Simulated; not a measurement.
TlSbS₂, a database entry at a rescaled volume

```
Tl Sb S
1.0
     6.06274    0.00000    0.00000
    -1.42393    6.06619    0.00000
    -1.71029   -2.76891   11.26062
Tl Sb S
4 4 8
Direct
  0.56160 0.30840 0.66190
  0.43840 0.69160 0.33810
  0.10560 0.28460 0.91800
  0.89440 0.71540 0.08200
  0.59610 0.21630 0.15830
  0.40390 0.78370 0.84170
  0.03590 0.21560 0.40700
  0.96410 0.78440 0.59300
  0.41200 0.82000 0.09560
  0.58800 0.18000 0.90440
  0.00100 0.22200 0.17690
  0.99900 0.77800 0.82310
  0.63200 0.22100 0.38060
  0.36800 0.77900 0.61940
  0.98500 0.81100 0.36030
  0.01500 0.18900 0.63970
```

Method: r2SCAN, no spin polarisation; PAW, plane waves to 500 eV, 3×3×2 (shifted by 0.5, 0.5, 0 steps) mesh, fermi-dirac occupations (width 0.1274 eV), atoms fixed.

Question: How is the charge shared?

Answer: Bader charges in e: Tl +0.62, Sb +1.22, S -0.92. In the mean Sb gives up most and S takes most.

Question: Which orbitals make up the band edges?

Answer: Within 0.7 eV of the edges, the states project mainly on S p (68 %) below the gap and on Sb p (42 %), S p (20 %) and Tl p (18 %) above it.

Question: What does the stress say?

Answer: The pressure is 2.9 GPa (compression positive), so with the atoms held at these fractions the cell would first expand. The principal stresses 2.4, 2.7, 3.6 GPa differ, so its shape would change too.

Question: What is the band gap?

Answer: The gap on the k mesh is 1.71 eV; the mesh may miss the band edges, so the true gap of this level can be smaller.

Origin: a database entry at a rescaled volume. Caveats: an odd or shifted mesh can miss the band edges, so this level's true gap may be smaller; no spin-orbit coupling, which can shift this gap by tenths of an eV.

Timing: the run behind this (16 atoms in its input) took 3.9 min of wall time on one thread (processor not recorded). The program was a development build.
